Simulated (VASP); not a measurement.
Crystal: MgSe.

```
Se Mg
1.0
     0.00000    2.72550    2.72550
     2.72550    0.00000    2.72550
     2.72550    2.72550    0.00000
Se Mg
1 1
Direct
  0.50000 0.50000 0.50000
  0.00000 0.00000 0.00000
```

Base run:

| Item | Value |
| --- | --- |
| Program | VASP 6.6.1 |
| Functional | HSE06 |
| Potentials or basis | VASP PAW PBE potentials, release 64 (Se, Mg) |
| Cutoff | 520 eV |
| k mesh | 6 × 6 × 6 |
| Occupations | gaussian, width 0.02 eV |
| Spin | no spin polarisation |

Its results: band gap on the k mesh 2.67 eV, indirect (least direct gap 3.60 eV); pressure 0.2 GPa.

**Question.** The run is repeated on the same cell with these changes: functional from HSE06 to r2SCAN-EpsX. What comes out?

**Answer.** Band gap on the k mesh 3.25 eV, indirect (least direct gap 4.28 eV); pressure 0.0 GPa.

Caveats: the PAW data sets were made with another functional, which shifts forces and pressure a little.

Not every run made on this cell is shown here.

Wall time of the runs with 2 atoms in the input: HSE06 band structure, 4.1 min; r2SCAN-EpsX band structure, 4.2 min. They ran on 4 MPI ranks of Intel Xeon 6975P-C (Granite Rapids). Launch command: `mpirun -np 4 vasp_std > vasp.out`. Each time covers all that its run computed. The hosts were shared with other jobs.
